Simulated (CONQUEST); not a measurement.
The system is TaS2.

```xyz
6
Lattice="3.3500 0.0000 0.0000 0.0000 5.8024 0.0000 0.0000 0.0000 5.8600" Properties=species:S:1:pos:R:3 pbc="T T T"
Ta    0.0000    0.0000    0.0000
Ta    1.6750    2.9012    0.0000
S     0.0000    1.9341    1.4650
S     1.6750    4.8353    1.4650
S     0.0000    3.8682    4.3950
S     1.6750    0.9671    4.3950
```

* Program: CONQUEST 1.3
* Task: single point
* Functional: PBE
* Potentials or basis: PseudoDojo NC PBE, DZP, grid cutoff 120 Ha
* k mesh: 8 × 5 × 5
* Occupations: fermi-dirac, width 0.05 eV
* Spin: no spin polarisation

On this cell: pressure 10.0 GPa; largest force 1.420 eV/Å; band gap on the k mesh none (metal or under the smearing width).

The same run follows on a disturbed copy (atoms moved at random, drawn with an rms of 0.05 Å):

```
Ta S
1.0
     3.35000    0.00000    0.00000
     0.00000    5.80237    0.00000
     0.00000    0.00000    5.86000
Ta S
2 4
Direct
  0.49825 0.50206 0.99788
  0.99825 0.00206 0.99788
  0.49918 0.83301 0.25146
  0.99918 0.33301 0.25146
  0.00217 0.66233 0.75418
  0.50217 0.16233 0.75418
```

Question: What changes?

Answer: The energy (extrapolated to zero smearing) moves by +14.0 meV/atom; pressure 10.9 GPa; largest force 2.022 eV/Å; band gap on the k mesh none (metal or under the smearing width).

Forces in eV/Å, atoms in the order of the input:
```
Ta   0.115 -0.320  0.790
Ta   0.115 -0.320  0.790
S    0.006  0.031  1.211
S    0.006  0.031  1.211
S   -0.120  0.292 -1.997
S   -0.120  0.292 -1.997
```

Stress tensor (GPa, compression positive):
```
 9.85 -0.25  0.51
-0.25  8.86 -0.93
 0.51 -0.93 14.14
```

Caveats: the box holds several primitive cells, so bands are folded and the points are those of the box's own zone; the basis of atomic orbitals isn't converged, which shifts pressures, moduli and gaps; this functional lacks dispersion, which binds the layers, so the pressure and a relaxed spacing across them are unreliable (some runs); forces of over 1 eV/Å show positions far from the minimum, so gaps and moduli don't describe the material at rest (some runs).

Run times: of two timed runs behind this (PBE single point), the shorter took 67 s of wall time and the longer 71 s, on one thread of AMD EPYC 9R45 (Zen 5). Launch command: `Conquest`. The hosts were shared with other jobs.
